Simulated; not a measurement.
**Point defect: Cr on a Sn site in SnS₂**

Theory: DFT PBE, scalar-relativistic, plane waves, PAW. (420 eV cutoff, 1×1×1 k-mesh, Gaussian smearing of 0.01 eV, collinear spin)

Host crystal, relaxed:

```yaml
crystal:
  lattice:
    - [3.70312, 0.00000, 0.00000]
    - [-1.85156, 3.20700, 0.00000]
    - [0.00000, 0.00000, 6.82768]
  atoms:
    - { symbol: Sn, position: [0.00000, 0.00000, 0.00000] }
    - { symbol: S, position: [0.33333, 0.66667, 0.21645] }
    - { symbol: S, position: [0.66667, 0.33333, 0.78355] }
```

Supercell of 18 atoms, rows in host cell vectors: 0 -2 0; -1 0 1; -2 -1 -1. Atoms relax at the host's cell, keeping the symmetry that the supercell leaves at the site. The cell is small, so energies carry finite-size errors of tenths of an eV. The zone centre alone is far too coarse a mesh for this cell, so the numbers show that error and aren't the defect's converged properties. The host's Kohn–Sham gap is 1.53 eV.

Defect: Cr on a Sn site, charge 0.

Command:

```bash
dft run input.yaml --threads 4 --pin off --max-ram 10240MiB --backend cpu --events-out ev --progress --plain --runs-dir out
```

The input:

```yaml
crystal:
  lattice:
    - [3.703124914, -6.4140004978, 0.0]
    - [-3.703124914, 0.0, 6.8276761428]
    - [-5.554687371, -3.2070002489, -6.8276761428]
  atoms:
    - { symbol: Cr, position: [0.6666666667, 0.6666666667, 0.6666666667], spin: 3.0 }
    - { symbol: Sn, position: [0.1666666667, 0.6666666667, 0.6666666667] }
    - { symbol: Sn, position: [0.8333333333, 0.3333333333, 0.3333333333] }
    - { symbol: Sn, position: [0.3333333333, 0.3333333333, 0.3333333333] }
    - { symbol: Sn, position: [0.5, 0.0, 0.0] }
    - { symbol: Sn, position: [0.0, 0.0, 0.0] }
    - { symbol: S, position: [0.424963887, 0.699855548, 0.4834055593] }
    - { symbol: S, position: [0.924963887, 0.699855548, 0.4834055593] }
    - { symbol: S, position: [0.5916305537, 0.3665222147, 0.150072226] }
    - { symbol: S, position: [0.0916305537, 0.3665222147, 0.150072226] }
    - { symbol: S, position: [0.2582972203, 0.0331888814, 0.8167388927] }
    - { symbol: S, position: [0.7582972203, 0.0331888814, 0.8167388927] }
    - { symbol: S, position: [0.7417027797, 0.9668111186, 0.1832611073] }
    - { symbol: S, position: [0.2417027797, 0.9668111186, 0.1832611073] }
    - { symbol: S, position: [0.9083694463, 0.6334777853, 0.849927774] }
    - { symbol: S, position: [0.4083694463, 0.6334777853, 0.849927774] }
    - { symbol: S, position: [0.575036113, 0.300144452, 0.5165944407] }
    - { symbol: S, position: [0.075036113, 0.300144452, 0.5165944407] }
  host:
    lattice:
      - [3.703124914, 0.0, 0.0]
      - [-1.851562457, 3.2070002489, 0.0]
      - [0.0, 0.0, 6.8276761428]
    atoms:
      - { symbol: Sn, position: [0.0, 0.0, 0.0] }
      - { symbol: S, position: [0.3333333333, 0.6666666667, 0.2164499887] }
      - { symbol: S, position: [0.6666666667, 0.3333333333, 0.7835500113] }
basis:
  ecutwfc: 420
  xc_grid: 2
kpoints:
  mp_grid: { grid: [1, 1, 1], shift: [0.0, 0.0, 0.0] }
hamiltonian:
  xc: pbe
scf:
  occupations: { method: gaussian, width: 0.01 }
output:
  forces: true
  stress: false
  eigenvalues: true
  populations: true
  charged_corrections:
    defect_position: [0.66666667, 0.66666667, 0.66666667]
    epsilon: [[16.679, 0.0, 0.0], [0.0, 16.679, 0.0], [0.0, 0.0, 3.6595]]
magnetization:
  spin_polarized: true
relax:
  adjacent_minimum: "off"
  f_tol: 0.025
  max_steps: 45
```

From the output:

```
Warning: RAYON_NUM_THREADS=4 ignored (pool sized by the plan → 4); use --threads N
Crystal: 18 atoms, lattice volume = 486.510 Å³
Basis set: ecut = 420 eV, 9489 PW (Γ), exchange–correlation on 100×108×128 points (8 copies of the dense FFT grid, shifted against one another)
Bands: 98, of which v1, the nominal top of the filled ones, is band 78 counted from 1 (77 counted from 0)
Symmetry: 2 space group operations
Space group: P-1 (ITA 2), of the structure as read, at distance tolerance 7.9e-5 Å
k-points: 1
relax step   1: F+E_penalty+E_count = -44326.09900861 eV  Δ(F+E_penalty+E_count) = +0.000e0 eV  max|allowed force component| = 1.121e0 eV/Å  Δτ_max = 0.0000 Å
relax step   2: F+E_penalty+E_count = -44326.93472899 eV  Δ(F+E_penalty+E_count) = -8.357e-1 eV  max|allowed force component| = 3.252e-1 eV/Å  Δτ_max = 0.1989 Å
relax step   3: F+E_penalty+E_count = -44326.95601951 eV  Δ(F+E_penalty+E_count) = -2.129e-2 eV  max|allowed force component| = 2.060e-1 eV/Å  Δτ_max = 0.0829 Å
relax step   4: F+E_penalty+E_count = -44327.01275438 eV  Δ(F+E_penalty+E_count) = -5.673e-2 eV  max|allowed force component| = 1.307e-1 eV/Å  Δτ_max = 0.0425 Å
relax step   5: F+E_penalty+E_count = -44327.02536802 eV  Δ(F+E_penalty+E_count) = -1.261e-2 eV  max|allowed force component| = 8.462e-2 eV/Å  Δτ_max = 0.0635 Å
relax step   6: F+E_penalty+E_count = -44327.02940938 eV  Δ(F+E_penalty+E_count) = -4.041e-3 eV  max|allowed force component| = 3.511e-2 eV/Å  Δτ_max = 0.0158 Å
relax step   7: F+E_penalty+E_count = -44327.03019081 eV  Δ(F+E_penalty+E_count) = -7.814e-4 eV  max|allowed force component| = 2.724e-2 eV/Å  Δτ_max = 0.0058 Å
relax step   8: F+E_penalty+E_count = -44327.03078473 eV  Δ(F+E_penalty+E_count) = -5.939e-4 eV  max|allowed force component| = 2.471e-2 eV/Å  Δτ_max = 0.0101 Å
SCF converged after 7 iterations
Free energy (F): -44327.030785 eV
E sigma→0 (E₀):  -44327.030785 eV
Fermi energy:    4.343474 eV
```

The relaxation gained 0.93 eV in 8 steps. The run took 56 s on 4 threads of Intel(R) Xeon(R) Processor @ 2.50GHz (Skylake/Cascade Lake), on a shared host, peak memory 0.76 GiB.